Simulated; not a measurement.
MnSe: the effect of starting spin order

Crystal: MnSe.

```
Se Mn
1.0
     0.00000    2.91000    2.91000
     2.91000    0.00000    2.91000
     2.91000    2.91000    0.00000
Se Mn
1 1
Direct
  0.75000 0.75000 0.75000
  0.00000 0.00000 0.00000
```

Alike in all runs:

```yaml
Program: an electronic-structure code
Task: single point
Functional: PBE
Potentials_or_basis: built-in PAW
Cutoff: "420 eV (not typed: the program's choice for these potentials)"
k_mesh: 8 × 8 × 8
Occupations: fermi-dirac, width 0.05 eV
```

| starting spin order | spin | starting moments | energy over the lowest run (meV/atom) | pressure (GPa) | final net moment (μB) | final largest site moment (μB) |
| --- | --- | --- | --- | --- | --- | --- |
| spin off | no spin polarisation | - | ? | ? | ? | ? |
| fm | collinear spin, ferromagnetic start | [0.0, 4.0] μB | 0.0 | 2.6 | 4.89 | 4.20 |
| random | collinear spin, random start | [0.0, 0.34] μB | 0.0 | 2.6 | 4.89 | 4.20 |

Problem. What does the run with starting spin order spin off give?

Solution. Energy over the lowest run 851.4 meV/atom; pressure -15.2 GPa; final net moment 0.00 μB; final largest site moment 0.00 μB.

Caveats: a cell with one magnetic atom can't hold antiferromagnetic order, which such compounds often take (some runs).

Cost: 3 timed runs behind this (PBE single point; inputs of 2 atoms) took 1.6 to 7 s of wall time each, on 2 threads of AMD EPYC 7R43 (Zen 3). Launch command: `dft run input.yaml --threads 2 --pin off --max-ram 5632MiB --backend cpu --events-out ev --progress --plain --runs-dir out`. The hosts were shared, and the program was a development build.
